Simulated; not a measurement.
**In₂Se₃ (C2/m) at 2 levels of theory**

One geometry, relaxed with PBE; plane waves with PAW potentials, scalar-relativistic. No spin polarisation. Gaps are the least over mesh and band path; pressure is positive in compression.

```
In Se
1.0
     4.01135    0.00105   -0.00223
     2.00496    3.47425   -0.00437
     0.01107    0.01925   10.58581
In Se
2 3
Direct
  0.33336 0.33393 0.82195
  0.66664 0.66607 0.17805
  0.00000 0.00000 0.00000
  0.33332 0.33242 0.30494
  0.66668 0.66758 0.69506
```

```json
{"level": "PBE", "cutoff (eV)": "420", "k mesh": "10×10×4", "gap (eV)": "0.42", "pressure (GPa)": "0.0"}
```

Problem. What comes out on the same cell with PBEsol?

Solution.
```csv
level,cutoff (eV),k mesh,gap (eV),pressure (GPa)
PBEsol,420,10×10×4,0.36,-2.5
```

The cell holds layers, chains or molecules and no dispersion correction was added, so their binding is poorly described.

It was relaxed from a Materials Project cell.

Wall-clock times with 5 atoms in the input, where recorded: PBE cell relaxation, 1.8 min; PBE single point, 4 min. They ran on one thread of AMD EPYC 7R13 (Zen 3). Each time covers all that its run computed. The hosts were shared with other jobs. The program was a development build.
